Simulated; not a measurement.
# Al2O3: the effect of target pressure

The system is Al2O3.

```xyz
5
Lattice="1.5008 0.8665 5.7667 -1.5008 0.8665 5.7667 0.0000 -1.7330 5.7667" Properties=species:S:1:pos:R:3 pbc="T T T"
Al    0.0000    0.0000    5.3066
Al    0.0000    0.0000   13.9623
O     0.0000    0.0000    3.3475
O     0.0000    0.0000    7.2293
O     0.0000    0.0000   16.8128
```

Measurements of this composition are mostly on another form, of space group No. 167.

Alike in all runs:

```yaml
Program: an electronic-structure code
Task: relaxation of cell and atoms
Functional: PBEsol
Potentials_or_basis: built-in PAW
Cutoff: "420 eV (not typed: the program's choice for these potentials)"
k_mesh: 10 × 10 × 10
Occupations: fermi-dirac, width 0.05 eV
Spin: no spin polarisation
```

Each run relaxes the cell or the atoms first.

```tsv
target pressure	relaxed volume (Å³/atom)	gap on the mesh (eV)
0 GPa	9.10	4.07
2 GPa	9.02	4.14
5 GPa	?	?
10 GPa	8.72	4.42
20 GPa	8.42	4.73
30 GPa	8.15	5.00
```

Question: What does the run with target pressure 5 GPa give?

Answer: Relaxed volume 8.90 Å³/atom; gap on the mesh 4.25 eV.

Worked out: In Murnaghan's law V^(-B') rises as a straight line in P. The other rows fit best with B' = 3.8, V0 = 9.10 Å³/atom and B0 = 220 GPa, which gives 8.90 Å³/atom at 5 GPa, against the run's 8.90. A parabola through the other rows of the gap on the mesh, of slope 0.0351 eV per GPa there, gives 4.25 eV, against the run's 4.25.

Caveats: the plane-wave basis is chosen anew once the cell has moved, so the energies of steps on either side of that aren't comparable; the PAW data sets come from PBE, with cores solved anew for the run's functional, which leaves a small shift of forces and pressure.

A k mesh can miss the band edges.

Timing: 6 timed runs behind this (PBEsol cell relaxation; inputs of 5 atoms) needed 15 to 20 s of wall time each (median 17 s), on 2 threads of Intel Xeon 6975P-C (Granite Rapids). Launch command: `dft run input.yaml --threads 2 --pin off --max-ram 5632MiB --backend cpu --events-out ev --progress --plain --runs-dir out`. The hosts were shared with other jobs. The program was a development build.
